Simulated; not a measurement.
# A series in volume per atom on LiPt

Results calculated with an electronic-structure code, not measured. Periodic Kohn-Sham DFT of a crystal at fixed atoms; pressure and stress are positive in compression; the energy is the free energy less that of spherical unpolarised free atoms; site moments are those in the method's own spheres, positive along +z.

Cell of the first row (space group P-6m2, No. 187):
```
cell vectors (Å)
   2.6728     0.0000     0.0000
  -1.3364     2.3147     0.0000
   0.0000     0.0000     4.1405
atoms (fractions of the cell vectors)
Li  0.00000  0.00000  0.50000
Pt  0.66667  0.33333  0.00000
```

Settings of every row: method all-electron LAPW; functional PBE; relativity scalar; k mesh 17x17x10; filling fermi-dirac; smearing width 0.03 eV; basis error target 0.5 meV/atom; nucleus gaussian.

Atom start moment: 0 on all atoms.

Limits: no spin-orbit coupling on heavy atoms.

```
row  volume per atom (Å³)  energy less free atoms (eV/atom)  pressure (GPa)
  1                12.808                           -4.5756          13.246
  2                13.346                            -4.608           6.326
  3                13.618                           -4.6162           3.393
  4                13.891                                 ?               ?
  5                14.435                           -4.6147          -3.584
```

Question: what energy less free atoms and pressure should row 4 give?

Worked fit of energy less free atoms. Take u = (V_r/V)^(2/3) − 1 with V_r = 13.482 Å³ an atom, which is twice the finite (Eulerian) strain; such expansions in the strain, on which the Birch-Murnaghan equation of state is built, carry the rest volume and the bulk modulus. The shown rows have u = 0.03478, 0.00678, -0.00667, -0.04451. Least squares give energy less free atoms = −4.61271 + 0.6183 × u + 12.893 × u² eV/atom; a straight line predicts inner rows, each left out in turn, worse (root mean square 0.013 against 0.00014 eV/atom). The rows lie off it by 0.0000, -0.0001, 0.0001, 0.0000. Its lowest point lies at u = -0.0240, or V = 13.98 Å³ an atom, and the curvature there gives the bulk modulus at fixed shape and fractions, B = (4/9)(1 + u)² E″(u)/V = 125 GPa. Letting shape and atoms relax would as a rule lower it, by much in layered, chain or molecular crystals. The withheld row has u = -0.01973, so the fit gives −4.61271 + 0.6183 × (-0.01973) + 12.893 × (-0.01973)² = -4.6199 eV/atom.

The calculation gave -4.6197 eV/atom. The fit lies 0.0002 eV/atom (0.45 % of the column's range) below it; its largest miss of a shown row is 0.0001 eV/atom.

Worked fit of pressure. Take u = (V_r/V)^(2/3) − 1 with V_r = 13.482 Å³ an atom, which is twice the finite (Eulerian) strain; such expansions in the strain, on which the Birch-Murnaghan equation of state is built, carry the rest volume and the bulk modulus. The shown rows have u = 0.03478, 0.00678, -0.00667, -0.04451. Least squares give pressure = 4.8171 + 218.81 × u + 675.77 × u² GPa; a straight line predicts inner rows, each left out in turn, worse (root mean square 0.69 against 0.011 GPa). The rows lie off it by 0.001, -0.006, 0.005, -0.001 (root mean square 0.004 GPa). The pressure vanishes at u = -0.0238, or V = 13.98 Å³ an atom, and there the bulk modulus at fixed shape and fractions is B = −V dP/dV = (2/3)(1 + u) dP/du = 122 GPa. Letting shape and atoms relax would as a rule lower it, by much in layered, chain or molecular crystals. The withheld row has u = -0.01973, so the fit gives 4.8171 + 218.81 × (-0.01973) + 675.77 × (-0.01973)² = 0.763 GPa.

The calculation gave 0.789 GPa. The fit lies 0.026 GPa (3.3 % of the value, 0.15 % of the column's range) below it; its largest miss of a shown row is 0.006 GPa.

Cost: 5 timed runs behind this (inputs of 2 atoms) took 2.1 to 2.6 min of wall time each (median 2.1 min), on one thread of Arm Neoverse N1. Launch command: `dft run input.yaml --threads 1 --pin off --max-ram 2048MiB --backend cpu --events-out ev --progress --plain --runs-dir out`. The hosts were shared, so the times are rough. The program was a development build.
